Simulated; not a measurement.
The system is FeSi2 (Linzhiite).

```xyz
3
Lattice="2.6840 0.0000 0.0000 0.0000 2.6840 0.0000 0.0000 0.0000 5.1280" Properties=species:S:1:pos:R:3 pbc="T T T"
Fe    0.0000    0.0000    0.0000
Si    1.3420    1.3420    3.7434
Si    1.3420    1.3420    1.3846
```

| Property | Result |
| --- | --- |
| Program | unnamed code |
| Task | relaxation of cell and atoms |
| Functional | RPBE |
| Potentials or basis | built-in PAW |
| Cutoff | 420 eV (not typed: the program's choice for these potentials) |
| k mesh | 10 × 10 × 5 |
| Occupations | fermi-dirac, width 0.05 eV |
| Spin | collinear spin, ferromagnetic start |
| Starting moments | [3.0, 0.0, 0.0] μB |

At the start: volume 12.31 Å³/atom.

Q: Where does the relaxation end?

A: It ends after 5 steps and the volume is 12.73 Å³/atom (+3.4 %); space group P4/mmm (No. 123, to 0.05 Å); moment 0.13 μB per cell.

The path:
```tsv
step	energy change (eV)	largest force (eV/Å)	volume (Å³)
1	0.0000	0.5673	36.94
2	-0.0269	0.2543	37.64
3	-0.0333	0.0039	38.15
4	-0.0333	0.0007	38.19
5	-0.0338	0.0005	38.19
```

Final structure:
```yaml
crystal:
  lattice:
    - [2.71990, 0.00000, 0.00000]
    - [0.00000, 2.71990, 0.00000]
    - [0.00000, 0.00000, 5.16237]
  atoms:
    - { symbol: Fe, position: [0.00000, 0.00000, 0.00000] }
    - { symbol: Si, position: [0.50000, 0.50000, 0.72760] }
    - { symbol: Si, position: [0.50000, 0.50000, 0.27240] }
```

Caveat: the plane-wave basis is chosen anew once the cell has moved, so the energies of steps on either side of that aren't comparable; the PAW data sets come from PBE, with cores solved anew for the run's functional, which leaves a small shift of forces and pressure; the starting moments weren't kept.

A run of the RPBE cell relaxation behind this (3 atoms in its input) took 25 s of wall time on one thread of Intel Xeon at 2.3 GHz, with a peak memory of 0.41 GiB. Command: `dft run input.yaml --threads 1 --pin off --max-ram 3584MiB --backend cpu --events-out ev --progress --plain --runs-dir out`. The host was shared, so the time is rough. The program was a development build.
